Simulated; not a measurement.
## NaIn, a database entry at a rescaled volume

```yaml
crystal:
  lattice:
    - [0.00000, 3.64766, 3.64766]
    - [3.64766, 0.00000, 3.64766]
    - [3.64766, 3.64766, 0.00000]
  atoms:
    - { symbol: In, position: [0.00000, 0.00000, 0.00000] }
    - { symbol: In, position: [0.25000, 0.25000, 0.25000] }
    - { symbol: Na, position: [0.50000, 0.50000, 0.50000] }
    - { symbol: Na, position: [0.75000, 0.75000, 0.75000] }
```

Single point with r2SCAN, spin-orbit coupling. Cutoff 500 eV, PAW datasets, 8×8×8 Γ-centred k mesh, gaussian filling (width 0.041 eV).

The state carries no moments; the state need not be the lowest.

Q: Which element gives electrons and which takes them?

A: Bader charges in e: Na +0.78, In -0.78. In the mean Na gives up most and In takes most.

Q: Is there a gap?

A: It is a metal, with about 0.69 states/eV a cell as the mean within 0.25 eV of the Fermi level, mostly In p (55 %), In s (26 %) and Na s (16 %).

Q: What is the formation energy?

A: -0.26 eV an atom against the elements' usual phases (free molecules for gases, crystals otherwise, with no correction for O₂ or N₂), so it is bound against them; other compounds may still compete. Relaxing would lower it.

Q: Is the cell too large or too small?

A: The pressure is 0.3 GPa (compression positive), so with the atoms held at these fractions the cell is close to zero pressure.

Origin: a database entry at a rescaled volume.

Cost: the run behind this (4 atoms in its input) needed 1.8 min of wall time on 2 threads (processor not recorded). The program was a development build.
